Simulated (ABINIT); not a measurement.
The system is SiC (Moissanite 3C).

```
Si C
1.0
     0.00000    2.17900    2.17900
     2.17900    0.00000    2.17900
     2.17900    2.17900    0.00000
Si C
1 1
Direct
  0.00000 0.00000 0.00000
  0.75000 0.75000 0.75000
```

Base run:

```yaml
Program: ABINIT 10.8.3 (patched build)
Functional: WC
Potentials_or_basis: JTH PAW PBE v2.0
Cutoff: 544 eV
k_mesh: 10 × 10 × 10
Occupations: fermi-dirac, width 0.05 eV
Spin: no spin polarisation
```

Its results: band gap on the k mesh 1.28 eV, indirect (least direct gap 4.50 eV); pressure -0.6 GPa.

Task: After a change of settings the same cell gave: band gap on the k mesh 1.19 eV, indirect (least direct gap 4.44 eV); pressure -0.2 GPa. Which change was it?
A. functional from WC to LDA-VWN; potentials or basis from JTH PAW PBE v2.0 to PseudoDojo NC SR LDA v0.4.1 standard; cutoff from 544 eV to 1116 eV
B. functional from WC to HCTH407; potentials or basis from JTH PAW PBE v2.0 to PseudoDojo NC SR PBE v0.4.1 standard; cutoff from 544 eV to 1116 eV
C. functional from WC to r2SCAN; potentials or basis from JTH PAW PBE v2.0 to PseudoDojo NC SR PBE v0.5 stringent; cutoff from 544 eV to 1333 eV
D. functional from WC to PBEsol; k mesh from 10 × 10 × 10 to 4 × 4 × 4

Result: D.

Caveats: some runs use coarse meshes; the PAW data sets were made with another functional, which shifts forces and pressure a little.

Runs at the PBE level aren't shown here.

Timing: 9 timed runs behind this (inputs of 2 atoms) needed 7 s to 12 min of wall time each (median 53 s), on one thread of Arm Neoverse V1. For example: PBEsol single point, 7 s; WC band structure, 33 s; LDA-VWN band structure (2 runs), 20 to 57 s each; HCTH407 band structure, 53 s; r2SCAN band structure (2 runs), 2.8 to 12 min each. Each time covers all that its run computed. The hosts were shared, so the times are rough.
